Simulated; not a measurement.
# Ti6O — quadrupolar parameters

The cell is a Materials Project structure (computed, not necessarily an observed phase).

Space group P-31c (No. 163); a = 5.1053, c = 9.4549 Å, γ = 120.00°.

| site | Wyckoff | site symmetry | x | y | z |
| --- | --- | --- | --- | --- | --- |
| Ti | 12i | 1 | 0.6682 | 0.6638 | 0.3812 |
| O | 2d | 3.2 | 0.6667 | 0.3333 | 0.2500 |

One atom of each set is listed.

All values are calculated (DFT, PBE, plane waves and PAW (field gradients read without the response of the frozen cores, which leaves them typically 4 to 6 % off), scalar-relativistic, 420 eV cutoff, Γ-centred 8×8×4 k-points, Fermi–Dirac smearing 0.05 eV), not measured.

Conventions: |V_zz| ≥ |V_yy| ≥ |V_xx|, η = (V_xx − V_yy)/V_zz, C_Q = eQV_zz/h.

Ti-49: I = 7/2, Q = 247.0 mb; ¹⁷O: I = 5/2, Q = -25.58 mb. Q values from Pyykkö, Mol. Phys. 116, 1328 (2018).

**Question.** Which values are expected at the nuclei?

**Answer.** 

| site | atoms | first shell | V_xx, V_yy, V_zz (10²¹ V/m²) | η | C_Q (MHz) |
| --- | --- | --- | --- | --- | --- |
| Ti | 12 | 1 O at 2.09 Å | 0.64, 1.70, -2.34 | 0.45 | -14.0 |
| O | 2 | 6 Ti at 2.09 Å | 0.055, 0.055, -0.11 | 0.00 | 0.068 |

An axis of threefold or higher order runs through O, so V_zz lies along it and η is zero.

The run finds no gap above 0.1 eV (a metal, or nearly one), so the gradients can move by 10 % or more with the k-mesh. Semilocal functionals can leave a metal where correlation in the d or f shell opens a gap in the real compound, and that would change the values at and beside Ti.

Hardware: 1 thread of Intel Xeon Platinum 8259CL CPU @ 2.50GHz (Skylake/Cascade Lake) (x86_64; 16 cores open to the job, memory cap 3.0 GiB, no GPU), a shared host with a load of 0.7 a core. Wall time 61 s, CPU time 61 s, peak memory 0.83 GiB.
